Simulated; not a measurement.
**Band structure of ZnNi**

```
Zn Ni
1.0
     2.90830    0.00000    0.00000
     0.00000    2.90830    0.00000
     0.00000    0.00000    2.90830
Zn Ni
1 1
Direct
  0.50000 0.50000 0.50000
  0.00000 0.00000 0.00000
```

Atoms are numbered in the order listed.

The geometry is COD entry 1523806, unchecked; take it as a test cell. It is an old determination, and later ones may differ.

All numbers below come from an electronic-structure code, DFT, PBE, all-electron LAPW, Dirac equation with spin-orbit coupling.

Sampling and basis: a Γ-centred 13×13×13 k mesh, Fermi–Dirac smearing of 0.05 eV, basis error target 0.5 meV/atom, spin-polarised from start moments Ni2 1.5 μB, magnetisation along z, ending with a spin moment of 0.00 μB in the cell.

Points in fractions of the reciprocal vectors of this cell: Γ (0, 0, 0), X (0, 0.5, 0), M (0.5, 0.5, 0), R (0.5, 0.5, 0.5). The path joins them by straight lines in the order Γ–X–M–Γ–R–X–R–M; legs that retrace an earlier one aren't tabulated. Energies are in eV from the Fermi level.

(1) Is there a gap?

(2) List the levels between -5 and 5 eV at the symmetry points.

Answers

(1) none: bands cross the Fermi level, a metal.

(2) 
Γ: -2.10 (×4), -0.92 (×4), -0.78 (×2)
X: -4.64 (×2), -2.21 (×2), -1.68 (×2), -1.58 (×2), -0.95 (×2), -0.12 (×2)
M: -3.69 (×2), -1.88 (×2), -1.33 (×2), -1.32 (×2), -1.15 (×2), -1.09 (×2), -0.57 (×2), 3.33 (×2), 3.66 (×2)
R: -3.12 (×4), -3.07 (×2), -0.55 (×4), 4.57 (×2)

Run time: the run behind this (2 atoms in its input) needed 8.1 min of wall time on one thread (processor not recorded). The program was a development build.
